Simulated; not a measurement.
MoF6 (Im-3m) from a database structure, relaxed with r2SCAN+rVV10: space group Im-3m (No. 229), cubic; a = 6.314 Å in the conventional setting, 17.98 Å³ an atom. Mo has 6 F at 1.83 Å; F has 1 Mo at 1.83 Å. The primitive cell holds 7 atoms in 125.88 Å³. No magnetic order and no zero-point or thermal motion.

Computed values: HSE06 (4×4×4) gives a least gap of 6.08 eV and a least direct gap of 6.18 eV. r2SCAN's ε∞ is 1.99.

What is the density?
The cell holds 1 Mo, 6 F: M = 1×95.950 + 6×18.998 = 209.94 u in V = 125.88 Å³. ρ = 1.66054 × M/V = 1.66054 × 209.94/125.88 = 2.769 g/cm³, for the static r2SCAN+rVV10 lattice.

At what wavelength does absorption set in by HSE06, excitons left aside?
λ = 1239.84 eV nm/E: 204 nm for the least gap, where it needs phonons and is weak, and 201 nm for direct transitions. That lies in the ultraviolet, so by this gap the crystal is transparent to visible light.

What refractive index and reflectivity at normal incidence follow, below the gap and above the phonons?
n = √1.99 = 1.411; R = ((n − 1)/(n + 1))² = (0.411/2.411)² = 2.9 % a face.

The meshes of the hybrids are coarse, so their gaps aren't converged to the digits shown.

Timing: 6 timed runs behind this (inputs of 7 atoms) took 2.3 to 46 s of wall time each (median 20 s), on 4 threads of Arm Neoverse V1. For example: r2SCAN+rVV10 relaxation, 28 s; HSE06 single point, 46 s. This isn't a like-for-like benchmark. The hosts were shared with other jobs. The program was a development build.
